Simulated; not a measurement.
Gradients around a point defect in K2Te with Ca replacing K

Defect: Ca replacing K, cell charge +1, 24 atoms; a supercell of K2Te (antifluorite type, Fm-3m) built from a COD entry, with all atoms left at the host's positions.

```cif
data_K15CaTe8
_symmetry_space_group_name_H-M 'F-43m'
_symmetry_Int_Tables_number 216
_cell_length_a 16.3040
_cell_length_b 16.3040
_cell_length_c 16.3040
_cell_angle_alpha 90.000
_cell_angle_beta 90.000
_cell_angle_gamma 90.000
loop_
_atom_site_label
_atom_site_type_symbol
_atom_site_symmetry_multiplicity
_atom_site_Wyckoff_symbol
_atom_site_fract_x
_atom_site_fract_y
_atom_site_fract_z
Ca Ca 4 a 0.5000 0.0000 0.5000
K2 K 24 g 0.7500 0.0000 0.7500
K8 K 4 b 0.0000 0.5000 0.0000
K9 K 4 d 0.7500 0.7500 0.7500
K10 K 24 f 0.0000 0.7500 0.0000
K16 K 4 c 0.2500 0.2500 0.2500
Te17 Te 16 e 0.3750 0.1250 0.3750
Te20 Te 16 e 0.8750 0.8750 0.6250
```

One atom of each set is listed; the run and its k-mesh use a cell of 24 atoms with edges of 11.53, 11.53, 11.53 Å.

Level of theory: DFT, PBE, plane waves and PAW, scalar-relativistic, 420 eV cutoff, Γ-centred 2×2×2 k-points, Fermi–Dirac smearing 0.01 eV, cell charge +1.

V_zz is the principal component of the electric field gradient with the largest magnitude, η = (V_xx − V_yy)/V_zz and C_Q = eQV_zz/h.

Moments used: Q(43Ca) = -40.80 mb; Q(39K) = 60.30 mb. A dash for C_Q marks nuclei without such a moment.

**Question.** List the sites by distance from the defect with their parameters.

**Answer.** The run is not spin-polarised.

```csv
site,atoms alike,distance (Å),to the next image (Å),V_zz (10²¹ V/m²),η,C_Q (MHz)
Ca,1,0.00,11.53,0.00,–,0
Te17,4,3.53,8.88,16.35,0.00,–
K10,6,4.08,9.11,0.26,0.94,0.373
K2,6,5.76,5.76,-0.31,0.03,-0.459
Te20,4,6.76,6.76,-1.95,0.00,–
K9,1,7.06,7.06,0.00,–,0
K16,1,7.06,7.06,0.00,–,0
K8,1,8.15,8.15,0.00,–,0
```

In the pure host every site is cubic and has no gradient, so all of these come from the defect and its images.

The impurity has 4 Te at 3.53 Å, 6 K at 4.08 Å.

The defect repeats with the cell of 24 atoms, so it feels its images. K2, Te20, K9, K16 and K8 lie about as near to a second image as to the first, so V_zz and η there (zeros too) aren't those beside a lone defect. A uniform background compensates the cell's charge. Without spin–orbit coupling the gradients at and beside Te can be off by some per cent, at some sites by more. The neighbours have not yet relaxed around the defect (largest force 0.80 eV/Å), and relaxing can change the values around it severalfold. Where η is near 1 the sign of V_zz means little.

The run behind this (24 atoms in its input) took 52 s of wall time on one thread of Arm Neoverse V2. The command was `dft run input.yaml --threads 1 --pin off --max-ram 3072MiB --backend cpu --events-out ev --progress --plain --runs-dir out`. The machine was shared with other jobs. The program was a development build.
